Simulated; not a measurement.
SnS:

```xyz
8
Lattice="11.2000 0.0000 0.0000 0.0000 3.9870 0.0000 0.0000 0.0000 4.3340" Properties=species:S:1:pos:R:3 pbc="T T T"
Sn    9.8627    2.9903    3.8148
Sn    6.9373    0.9968    1.6478
Sn    4.2627    2.9903    2.6862
Sn    1.3373    0.9968    0.5192
S     1.6710    2.9903    2.2567
S     3.9290    0.9968    0.0897
S     7.2710    2.9903    4.2443
S     9.5290    0.9968    2.0773
```

```yaml
Program: an electronic-structure code
Task: relaxation of cell and atoms
Functional: BLYP
Potentials_or_basis: built-in PAW
Cutoff: "420 eV (not typed: the program's choice for these potentials)"
k_mesh: 3 × 7 × 6
Occupations: fermi-dirac, width 0.05 eV
Spin: no spin polarisation
```

At the start: volume 24.19 Å³/atom.

**Question.** How do energy, volume and symmetry change on relaxing?

**Answer.** It ends after 14 steps and the volume is 32.46 Å³/atom (+34.2 %); space group Pnma (No. 62, to 0.05 Å).

The path:
```csv
step,energy change (eV),largest force (eV/Å),volume (Å³)
1,0.0000,0.1878,193.53
2,-0.5592,0.2351,222.19
3,-0.6349,0.0711,230.23
4,-0.6839,0.0910,243.69
5,-0.6947,0.0912,250.15
6,-0.6978,0.0409,250.28
7,-0.6992,0.0095,249.83
8,-0.6994,0.0027,249.81
9,-0.7189,0.0026,249.81
10,-0.7213,0.0066,253.27
11,-0.7219,0.0039,256.73
12,-0.7220,0.0044,258.02
13,-0.7220,0.0045,259.66
14,-0.7232,0.0044,259.66
```

Final structure:
```yaml
crystal:
  lattice:
    - [12.92822, 0.00000, 0.00000]
    - [0.00000, 4.05251, 0.00000]
    - [0.00000, 0.00000, 4.95613]
  atoms:
    - { symbol: Sn, position: [0.86265, 0.75000, 0.82784] }
    - { symbol: Sn, position: [0.63735, 0.25000, 0.32784] }
    - { symbol: Sn, position: [0.36265, 0.75000, 0.67216] }
    - { symbol: Sn, position: [0.13735, 0.25000, 0.17216] }
    - { symbol: S, position: [0.16384, 0.75000, 0.52452] }
    - { symbol: S, position: [0.33616, 0.25000, 0.02452] }
    - { symbol: S, position: [0.66384, 0.75000, 0.97548] }
    - { symbol: S, position: [0.83616, 0.25000, 0.47548] }
```

Caveat: the volume moved by over 15 %; the plane-wave basis is chosen anew once the cell has moved, so the energies of steps on either side of that aren't comparable; this functional lacks dispersion, which binds the layers, so the pressure and a relaxed spacing across them are unreliable, and here the layers came unbound; the volume moved by +34 % from the deposited cell, more than functionals usually miss; the PAW data sets come from PBE, with cores solved anew for the run's functional, which leaves a small shift of forces and pressure.

Cost: the BLYP cell relaxation behind this (8 atoms in its input) needed 2.6 min on 2 threads of Arm Neoverse V1, with a peak memory of 0.69 GiB. Command: `dft run input.yaml --threads 2 --pin off --max-ram 5120MiB --backend cpu --events-out ev --progress --plain --runs-dir out`. The host was shared with other jobs. The program was a development build.
